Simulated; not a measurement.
# CaF$_{2}$: energy along a strain

CaF$_{2}$, Fm-3m, a = 5.510 Å. The program: PBE, PAW, 420 eV, Γ-centred 8×8×8 mesh on 3 atoms, Gaussian smearing 0.05 eV; no spin polarisation. Cell vectors (Å): 0.000 2.755 2.755; 2.755 0.000 2.755; 2.755 2.755 0.000. The cell is strained by x per cent times the pattern (0 0 1 0 0 0) in the order xx yy zz yz xz xy (engineering shears), with fractional coordinates held. y is the free energy over the start, V0 = 13.944 Å³/atom.

```tsv
x (%)	y (meV/atom)
-4.00	11.43
-3.00	6.31
-2.00	2.77
-1.00	0.67
0.00	0.00
1.00	?
2.00	2.52
3.00	5.71
3.50	7.74
4.00	10.05
```

Q: Fit y = c1 x + c2 x² + c3 x³ to the other rows, get the stiffness along the pattern, and predict the missing energy.

A: Least squares on the rows shown. y = −0.01485 x + 0.6700 x² − 0.009800 x³. The clamped-ion stiffness p·C·p = 2 × 6.700 eV × 160.2 / 13.944 Å³ = 154 GPa, which is C33 in these axes (C11 of the cubic crystal); c1 is there for the stress left in the start, which by itself gives a slope of -0.02 meV/atom per %. At x = 1.00 the fit asked for gives 0.65 meV/atom. The run gave 0.59 meV/atom, so the fit is 0.06 meV/atom too high, a small miss on the scale of the series.

Cost: 10 runs of about 0.38 core-minutes in all, on AMD EPYC 7R43 (Zen 3) (shared hosts).

Compressing CaF₂ along a cube axis costs more energy than stretching it by the same amount, at every strain where both signs were computed, and the negative cubic coefficient expresses this asymmetry. In a strongly ionic crystal the cause is the short-range repulsion between closed-shell ions, which steepens faster on approach than the Coulomb attraction changes. The small linear term places the starting cell close to its energy minimum along this axis.

Holding the fractional coordinates should not stiffen this particular constant. An axial strain leaves the fluorine sites with enough symmetry to forbid a first-order internal displacement, so 154 GPa is also the relaxed-ion C11 at this level of theory. It lies somewhat below the measured stiffness, probably because PBE tends to underbind ionic solids and lengthen their bonds. The same shortcut would fail for C44, where shear drives the fluorine sublattices against each other. Because this strain mixes volume and shape changes, the curve alone fixes neither the bulk modulus nor the resistance to tetragonal shear.
